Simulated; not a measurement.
MgPd at 10 GPa (stress–strain coefficients): relaxed-ion elastic tensor

Computed with an electronic-structure code, DFT PBEsol, scalar-relativistic, plane waves, PAW. Cutoff 420 eV, 14×14×14 k-points (Γ-centred), Fermi-Dirac smearing of 0.15 eV. No spin polarisation.

The cell, relaxed at 10 GPa:
```
CELL_PARAMETERS angstrom
3.06041 0.00000 0.00000
0.00000 3.06041 0.00000
0.00000 0.00000 3.06041
ATOMIC_POSITIONS crystal
Mg 0.00000 0.00000 0.00000
Pd 0.50000 0.50000 0.50000
```

In a metal, frequencies and elastic constants depend on the k mesh and the smearing, soft modes and shear constants most. Other phases may be more stable at this pressure.

(1) Give the relaxed-ion elastic constants (GPa, Voigt order xx yy zz yz xz xy, on the axes of the cell above).

(2) Is the crystal stable against homogeneous strain?

Answers

(1)
```
151.3 146.6 146.6   0.0   0.0   0.0
146.6 151.3 146.6   0.0   0.0   0.0
146.6 146.6 151.3   0.0   0.0   0.0
  0.0   0.0   0.0  86.6   0.0   0.0
  0.0   0.0   0.0   0.0  86.6   0.0
  0.0   0.0   0.0   0.0   0.0  86.6
```

(2) Too close to call: the least eigenvalue is 4.7 GPa, within what the k mesh leaves open in a metal.

Cost: 1 run of about 1.4 core-minutes, on Arm Neoverse V1 (shared hosts).